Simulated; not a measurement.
## KCrO₂

```
K Cr O
1.0
     1.52212    0.87880    5.96407
    -1.52212    0.87880    5.96407
     0.00000   -1.75760    5.96407
K Cr O
1 1 2
Direct
  0.00000 0.00000 0.00000
  0.50000 0.50000 0.50000
  0.22410 0.22410 0.22410
  0.77590 0.77590 0.77590
```

Atoms are numbered in the order listed.

The cell is COD entry 1534559, as deposited and not checked against the literature; nothing was relaxed.

Semilocal functionals without U often leave such compounds metallic or with too small a gap, and the real magnetic order may differ.

The magnetic state is the one reached from the start moments; no search over orders was made, so it needn't be the ground state.

All numbers are computed: DFT, PBE, all-electron LAPW, scalar-relativistic; DFT, PBE, PAW with the program's default frozen-core files, scalar-relativistic.

For LAPW: a Γ-centred 14×14×14 k mesh, Fermi–Dirac smearing of 0.05 eV, basis error target 1 meV/atom, spin-polarised from start moments Cr2 3 μB. PAW takes a cutoff of 420 eV at this cell. The runs share mesh, smearing and spin set-up. Values come from LAPW unless marked.

* Pressure at this cell: 36.9 kbar
* Band gap: 1.23 eV, indirect from the line T (0.5, 0.5, 0.5)–H2 (0.819, 0.181, 0.5) to F (0.5, 0, 0.5)
* Stress xx, yy, zz (compression positive): 5.00, 5.00, 1.07 GPa
* Largest force: 0.149 eV/Å on O3
* Moment of the cell: 3.00 μB
* Moments in the spheres: K1 0.00, Cr2 2.69, O3 0.02 μB
* Smallest direct gap on the path: 1.49 eV
* Löwdin charges (with 0.20 e of the cell spilling out of the atomic basis, so their sizes and signs hang on that basis): K1 0.82, Cr2 1.15, O3 -0.89 e
* Bader charges (from the PAW run): K1 +0.79, Cr2 +1.70, O3 -1.24 e
* Volume per atom: 11.97 Å³

Time and hardware: of two timed runs behind this (inputs of 4 atoms), the shorter took 72 s of wall time and the longer 7.9 min, on one thread (processor not recorded). The program was a development build.
